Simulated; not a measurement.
La2O3: La-139 NMR of the central transition

Cell: a computed structure from the Materials Project (it need not be an observed phase), taken as it stands.

```
CELL_PARAMETERS angstrom
3.93078 0.00000 0.00000
-1.96539 3.40415 0.00000
0.00000 0.00000 6.11195
ATOMIC_POSITIONS crystal
La 0.66667 0.33333 0.75376
La 0.33333 0.66667 0.24624
O 0.66667 0.33333 0.35411
O 0.33333 0.66667 0.64589
O 0.00000 0.00000 0.00000
```

Sites (sets of like atoms) are named by element and the number of their first atom in this list.

Level of theory: DFT, PBE, plane waves and PAW, scalar-relativistic, 420 eV cutoff, Γ-centred 7×7×4 k-points, Fermi–Dirac smearing 0.02 eV.

La-139 has I = 7/2 and Q = 206.0 mb (Pyykkö 2018); at 14.1 T its Larmor frequency is ν₀ = 85.5 MHz (from the bare nuclear moment; shielding lowers the observed one by a per cent or two). Only the quadrupole interaction is simulated: positions count from each site's isotropic chemical shift, and shift anisotropy, dipolar and J coupling are left out.

Task: Give C_Q, η, the quadrupolar product P_Q = |C_Q|(1 + η²/3)^½, the second-order isotropic shift and the breadth of the pattern (static powder) for each La site.

Result: 

```
site         first shell  C_Q (MHz)     η  P_Q (MHz)  δ_QIS (ppm)  breadth (kHz)
  La  7 O at 2.36–2.72 Å       56.0  0.00       56.0        -1094            487
```

δ_QIS = −(ν_Q²/30ν₀²)[I(I+1) − 3/4](1 + η²/3) × 10⁶ ppm with ν_Q = 3|C_Q|/[2I(2I−1)]; it falls as 1/B₀² in ppm, and the breadth as 1/B₀ in kHz.

An axis of threefold or higher order runs through La, so V_zz lies along it and η is zero.

Without spin–orbit coupling (the program notes it for La) the gradients can shift by some per cent, and by up to a factor of two, as the program warns.

The run behind this (5 atoms in its input) took 8.1 s (wall time) on one thread of Arm Neoverse V2, with a peak memory of 0.42 GiB. Command: `dft run input.yaml --threads 1 --pin off --max-ram 3072MiB --backend cpu --events-out ev --progress --plain --runs-dir out`. The host was shared, so the time is rough. The program was a development build.
